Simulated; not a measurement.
**Cs₂AgSbBr₆: computed properties**

The calculation used DFT PBE, scalar-relativistic, plane waves, PAW.

Plane waves to 420 eV, a k mesh through Γ of 4×4×4 on the computed 10-atom cell and Gaussian smearing (0.02 eV); no spin polarisation.

The structure is relaxed at this level of theory with its symmetry kept. Whether it is the stable form of this composition wasn't checked.

It takes space group Fm-3m (No. 225, cubic). Conventional cell: a = 11.378 Å, b = 11.378 Å, c = 11.378 Å, α = 90.00°, β = 90.00°, γ = 90.00°. Cs (site symmetry -43m) has 12 Br at 4.02 Å as nearest neighbours. Ag (site symmetry m-3m) is surrounded by 6 Br at 2.86 Å. Around Sb (site symmetry m-3m) lie 6 Br at 2.83 Å. Br (site symmetry 4mm) is surrounded by 1 Sb at 2.83 Å and 1 Ag at 2.86 Å.

- Volume per atom: 36.83 Å³
- Formation energy from the elements' standard states (Br, Hg as crystals; uncorrected): -1.096 eV/atom
- Kohn–Sham band gap: 0.89 eV
- Löwdin character of the top 1 eV of the valence band: Br 4p 66 %, Ag 4d 16 %, Sb 5s 12 %
- Löwdin character of the lowest 1 eV of the conduction band: Sb 5p 47 %, Ag 5s 20 %, Br 4p 19 %, unprojected 5 %
- Bader charges (e): Cs (2 in the cell) 0.87, Ag (1 in the cell) 0.50, Sb (1 in the cell) 1.31, Br (6 in the cell) -0.59

Spin-orbit coupling is left out, which matters for the bands of heavy elements.

Cost: 1 run of about 4.9 core-minutes, on Intel Xeon Processor @ 2.50GHz (Skylake/Cascade Lake) (shared hosts).